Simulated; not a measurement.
# BaPtSb (BaSbPt-type): zero-pressure volume and bulk modulus with r²SCAN

An exercise on one series of results from a longer session: the logs are not shown, and one member is left open.

Computed with an electronic-structure code (DFT r²SCAN, scalar-relativistic, plane waves, PAW, unless a step's input says otherwise).

1 further run of the same task is left out (set aside as unsound or not needed). Runs told in other sessions of the task aren't counted.

### The structure to begin with

The structure is hexagonal, space group P-6m2 (No. 187). Conventional cell: a = 4.633 Å, b = 4.633 Å, c = 4.848 Å, α = 90.00°, β = 90.00°, γ = 120.00°. Ba (site symmetry -6m2) has 6 Pt at 3.61 Å and 6 Sb at 3.61 Å in its first shell of neighbours. Pt (site symmetry -6m2) has 3 Sb at 2.67 Å in its first shell of neighbours. Around Sb (site symmetry -6m2) lie 3 Pt at 2.67 Å.

As a file:

```xyz
3
Lattice="4.6327 0.0000 0.0000 -2.3164 4.0120 0.0000 0.0000 0.0000 4.8481" Properties=species:S:1:pos:R:3 pbc="T T T"
Ba    0.0000    0.0000    0.0000
Pt    0.0000    2.6747    2.4240
Sb    2.3164    1.3373    2.4240
```

An earlier run at PBE left this cell at 30.036 Å³/atom and 0.13 GPa (6×6×6 mesh), a metal on this mesh.

The first run:

input.yaml

```yaml
crystal:
  lattice:
    - [4.6327019102, 0.0, 0.0]
    - [-2.3163509551, 4.0120375424, 0.0]
    - [0.0, 0.0, 4.848090889]
  atoms:
    - { symbol: Ba, position: [0.0, 0.0, 0.0] }
    - { symbol: Pt, position: [0.3333333333, 0.6666666667, 0.5] }
    - { symbol: Sb, position: [0.6666666667, 0.3333333333, 0.5] }
basis:
  ecutwfc: 500
  ecutrho_ratio: 4
kpoints:
  mp_grid: { grid: [6, 6, 6] }
hamiltonian:
  xc: r2scan
scf:
  occupations: { method: gaussian, width: 0.05 }
output:
  forces: true
  stress: true
  eigenvalues: true
relax:
  f_tol: 0.02
  max_steps: 40
  cell: { stress_tol: 0.2, fix: [volume] }
```

On the command line:

```console
$ dft run input.yaml --threads 4 --pin off --max-ram 8192MiB --backend cpu --events-out ev --progress --plain --runs-dir out
```

Among the steps run: At the given cell; Stepping to 29.916 Å³/atom; Stepping to 29.786 Å³/atom; Volume × 0.98 of the new zero; Volume × 1.02 of the new zero; Volume × 0.96 of the new zero; Volume × 1.04 of the new zero.

One of the session's tables, all rows but one given; the rest of the session is left out.

It belongs to the step «Energy and pressure against volume». 

| volume (Å³/atom) | energy (meV/atom) | pressure (GPa) |
| --- | --- | --- |
| 28.595 | 8.17 | 2.39 |
| 29.190 | ? | ? |
| 29.786 | 0.00 | -0.06 |
| 30.382 | 2.16 | -1.14 |
| 30.977 | 8.01 | -2.10 |

**Question.** Estimate the row for volume (Å³/atom) = 29.190.

Worked estimate for «energy (meV/atom)». A straight line through the neighbours (28.595, 8.17) and (29.786, 0.00) gives 8.17 + (0.00 − 8.17) × (29.190 − 28.595) / (29.786 − 28.595) = 4.09; a parabola fitted to 3 rows on both sides gives 2.01.

As computed: energy (meV/atom): 1.87; pressure (GPa): 1.12. In «energy (meV/atom)» the line misses by +2.22 and the parabola by +0.14.

Wall time of the runs with 3 atoms in the input, where recorded: PBE fixed-volume relaxation, 9.8 s; r2SCAN fixed-volume relaxation (7 runs), 11 to 16 s each. They ran on 4 threads of Arm Neoverse V1. The times give a sense of scale, and aren't a controlled comparison. The hosts were shared, so the times are rough. The program was a development build.
